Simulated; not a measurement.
Crystal: CdAg.

```
CELL_PARAMETERS angstrom
3.33000 0.00000 0.00000
0.00000 3.33000 0.00000
0.00000 0.00000 3.33000
ATOMIC_POSITIONS crystal
Cd 0.50000 0.50000 0.50000
Ag 0.00000 0.00000 0.00000
```

```yaml
Program: an electronic-structure code
Task: single point
Functional: PBE
Potentials_or_basis: all-electron LAPW, scalar-relativistic
Cutoff: 241 eV (chosen from the basis error)
Basis_error_allowed: 0.001 eV/atom
k_mesh: 8 × 8 × 8
Occupations: fermi-dirac, width 0.05 eV
Spin: no spin polarisation
```

On this cell: pressure 4.5 GPa; largest force zero by symmetry; band gap on the k mesh none (metal or under the smearing width).

The same run follows on a disturbed copy (atoms moved at random, drawn with an rms of 0.05 Å):

```xyz
2
Lattice="3.3300 0.0000 0.0000 0.0000 3.3300 0.0000 0.0000 0.0000 3.3300" Properties=species:S:1:pos:R:3 pbc="T T T"
Cd    1.6626    1.6509    1.6528
Ag   -0.0366    0.0275    0.0236
```

What does the disturbed cell give?

The energy (extrapolated to zero smearing) moves by +4.2 meV/atom; pressure 4.7 GPa; largest force 0.257 eV/Å; band gap on the k mesh none (metal or under the smearing width).

Forces in eV/Å, atoms in the order of the input:
```
Cd  -0.136  0.165  0.142
Ag   0.136 -0.165 -0.142
```

Stress tensor (GPa, compression positive):
```
 4.67 -0.10 -0.09
-0.10  4.65  0.11
-0.09  0.11  4.66
```

Time and hardware: of two timed runs behind this (PBE single point; inputs of 2 atoms), the shorter needed 8.8 s of wall time and the longer 87 s, on one thread of Arm Neoverse V2. Launch command: `dft run input.yaml --threads 1 --pin off --max-ram 3072MiB --backend cpu --events-out ev --progress --plain --runs-dir out`. The hosts were shared with other jobs. The program was a development build.
